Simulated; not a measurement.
The system is GeSe.

```xyz
2
Lattice="0.0000 2.8085 2.8085 2.8085 0.0000 2.8085 2.8085 2.8085 0.0000" Properties=species:S:1:pos:R:3 pbc="T T T"
Se    2.8085    2.8085    2.8085
Ge    0.0000    0.0000    0.0000
```

Measurements of this composition are mostly on another form, of space group No. 62.

| Item | Value |
| --- | --- |
| Program | unnamed code |
| Task | relaxation of cell and atoms |
| Functional | PBEsol |
| Dispersion | D3(BJ) |
| Potentials or basis | built-in PAW |
| Cutoff | 420 eV (not typed: the program's choice for these potentials) |
| k mesh | 8 × 8 × 8 |
| Occupations | fermi-dirac, width 0.05 eV |
| Spin | no spin polarisation |

At the start: volume 22.15 Å³/atom.

How do energy, volume and symmetry change on relaxing?

It ends after 5 steps and the volume is 20.75 Å³/atom (-6.3 %); space group Fm-3m (No. 225, to 0.05 Å).

Step by step:
| step | energy change (eV) | largest force (eV/Å) | volume (Å³) |
| --- | --- | --- | --- |
| 1 | 0.0000 | 0.0000 | 44.30 |
| 2 | -0.0219 | 0.0000 | 39.78 |
| 3 | -0.0384 | 0.0000 | 41.69 |
| 4 | -0.0386 | 0.0000 | 41.50 |
| 5 | -0.0383 | 0.0000 | 41.50 |

Final structure:
```xyz
2
Lattice="0.0000 2.7479 2.7479 2.7479 0.0000 2.7479 2.7479 2.7479 0.0000" Properties=species:S:1:pos:R:3 pbc="T T T"
Se    2.7479    2.7479    2.7479
Ge    0.0000    0.0000    0.0000
```

Caveat: the plane-wave basis is chosen anew once the cell has moved, so the energies of steps on either side of that aren't comparable; the PAW data sets come from PBE, with cores solved anew for the run's functional, which leaves a small shift of forces and pressure.

The PBEsol+D3(BJ) cell relaxation behind this (2 atoms in its input) took 4.6 s (wall time) on 2 threads of Arm Neoverse V2, with a peak memory of 0.33 GiB. Launch command: `dft run input.yaml --threads 2 --pin off --max-ram 5632MiB --backend cpu --events-out ev --progress --plain --runs-dir out`. The host was shared with other jobs. The program was a development build.
